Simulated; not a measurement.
# ZrO2: the band gap up the ladder of functionals

An exercise on one series of results from a longer session: the logs are not shown, and one member is left open.

Code: an electronic-structure code. PAW datasets, plane waves. The values are computed, spin-unpolarised, and not measurements.

### The structure to begin with

The cell was relaxed beforehand with r2SCAN.

The symmetry is P2_1/c (No. 14, monoclinic); conventional cell a = 5.154 Å, b = 5.226 Å, c = 5.331 Å, β = 99.4°, 11.80 Å³ an atom. Near Zr stand 7 O at 2.05–2.27 Å; near O stand 4 Zr at 2.15–2.27 Å; near O stand 3 Zr at 2.05–2.16 Å.

Coordinates:

Space group P2_1/c (No. 14). a = 5.154 Å, b = 5.226 Å, c = 5.331 Å, α = 90.00°, β = 99.40°, γ = 90.00°
| atom | site | symmetry | x | y | z |
| --- | --- | --- | --- | --- | --- |
| Zr | 4e | 1 | 0.2762 | 0.0421 | 0.2098 |
| O | 4e | 1 | 0.4496 | 0.7573 | 0.4779 |
| O | 4e | 1 | 0.0690 | 0.3331 | 0.3445 |

Set-up of the first run:

Input file input.yaml:

```yaml
crystal:
  lattice:
    - [5.1536224029, 0.0, -0.0108487837]
    - [0.0, 5.226159909, 0.0]
    - [-0.8596610618, 0.0, 5.2607756739]
  atoms:
    - { symbol: Zr, position: [0.2761525685, 0.0421206119, 0.2097501924] }
    - { symbol: Zr, position: [0.7238474315, 0.5421206119, 0.2902498076] }
    - { symbol: Zr, position: [0.7238474315, 0.9578793881, 0.7902498076] }
    - { symbol: Zr, position: [0.2761525685, 0.4578793881, 0.7097501924] }
    - { symbol: O, position: [0.44962543, 0.7572957379, 0.4778720592] }
    - { symbol: O, position: [0.55037457, 0.2572957379, 0.0221279408] }
    - { symbol: O, position: [0.55037457, 0.2427042621, 0.5221279408] }
    - { symbol: O, position: [0.44962543, 0.7427042621, 0.9778720592] }
    - { symbol: O, position: [0.0689807244, 0.3330995668, 0.3444543541] }
    - { symbol: O, position: [0.9310192756, 0.8330995668, 0.1555456459] }
    - { symbol: O, position: [0.9310192756, 0.6669004332, 0.6555456459] }
    - { symbol: O, position: [0.0689807244, 0.1669004332, 0.8444543541] }
kpoints:
  mp_grid: { grid: [6, 6, 6] }
  band_path:
    path:
      - [0.0, 0.0, 0.0]
      - [-3.139921002473e-36, 0.5, -1.813026509997e-18]
      - [-3.491293522942e-21, 0.5, 0.5]
      - [-3.491293522942e-21, -1.686599888819e-35, 0.5]
      - [0.0, 0.0, 0.0]
      - [-0.5, -5.895569713012e-19, 0.5]
      - [-0.5, 0.5, 0.5]
      - [-3.139921002473e-36, 0.5, -1.813026509997e-18]
      - [-0.5, 0.5, -3.013553290561e-17]
      - [-0.5, -5.895569713012e-19, -3.013553290561e-17]
      - [0.0, 0.0, 0.0]
    npoints: 10
hamiltonian:
  xc: pbe
scf:
  occupations: { method: fermi_dirac, width: 0.02 }
  n_extra_bands: 7
output:
  forces: true
  stress: true
  eigenvalues: true
  write_density: true
  write_potential: true
  elf: true
  volumetric_format: npy
```

Steps of the session up to this table: PBE bands along the symmetry lines; r2SCAN; Single point with HSE06; PBE+SOC at the same geometry; PBE0.

One table of the session follows, with a row left open; its other results are not shown here.

| level | gap (eV) |
| --- | --- |
| PBE | 3.66 |
| r2SCAN | ? |
| HSE06 | 5.21 |
| PBE+SOC | 3.66 |
| PBE0 | 5.97 |

**Question.** Estimate the row for r2SCAN.

The run gave: gap (eV): 4.15. In the column «gap (eV)» it lies between PBE+SOC (3.66) and HSE06 (5.21).

Meshes: PBE 6×6×6, r2SCAN 6×6×6, HSE06 4×4×4, PBE+SOC 6×6×6, PBE0 4×4×4

PBE gives the least gap, 3.66 eV, and PBE0 the largest, 5.97 eV. PBE reaches 70 % of the HSE06 value, and r2SCAN 80 %. PBE0 lies 0.76 eV above HSE06, which differs from it by screening the long-range exchange. The calculation is for fixed nuclei; the measurement holds lattice motion too.

To keep in mind: Warnings in the runs' records: stress scf threshold loose, stress exchange threshold loose.

Run times: 5 timed runs behind this (inputs of 12 atoms) needed 18 s to 1.7 min of wall time each (median 48 s), on one NVIDIA H100 GPU, with 2 threads of AMD EPYC 7R13 (Zen 3). Of these: r2SCAN single point, 18 s; PBE band structure, 48 s; HSE06 single point, 1.7 min; PBE0 single point, 1.7 min. This isn't a like-for-like benchmark. The hosts were shared with other jobs. The program was a development build.
